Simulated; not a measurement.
Take a crystal in which Na has been replaced by Rb on all its sites, with the cell rescaled by a rough guess (in some cases also distorted within its space group) and nothing relaxed:

```xyz
3
Lattice="2.0423 1.1791 2.8082 -2.0423 1.1791 2.8082 0.0000 -2.3582 2.8082" Properties=species:S:1:pos:R:3 pbc="T T T"
Rb    0.0000    0.0000    0.0818
H     0.0000    0.0000    5.1596
O     0.0000    0.0000    4.1371
```

Method: DFT PBEsol, scalar-relativistic, plane waves, PAW.

Plane waves to 420 eV, a k mesh through Γ of 9×9×9 on the computed 3-atom cell and Gaussian smearing (0.02 eV); no spin polarisation.

Q: Will this cell want to expand or contract, and how hard?

A: The pressure is 7.4 GPa (positive in compression), so the cell would expand.

Q: Is it a metal on this mesh?

A: No: the gap is 3.78 eV, the least direct gap 3.87 eV.

Q: What is its energy against the elements in their standard states?

A: -1.173 eV/atom at this unrelaxed geometry, with the elements in the same functional.

An odd mesh misses points on the zone edge, so a gap read on it can be too wide.

Cost: 4 timed runs behind this took 1.3 to 4.8 s of wall time each, on 1 to 4 threads (processor not recorded). For example: PBEsol single point, 4.2 s on one thread. The program was a development build.
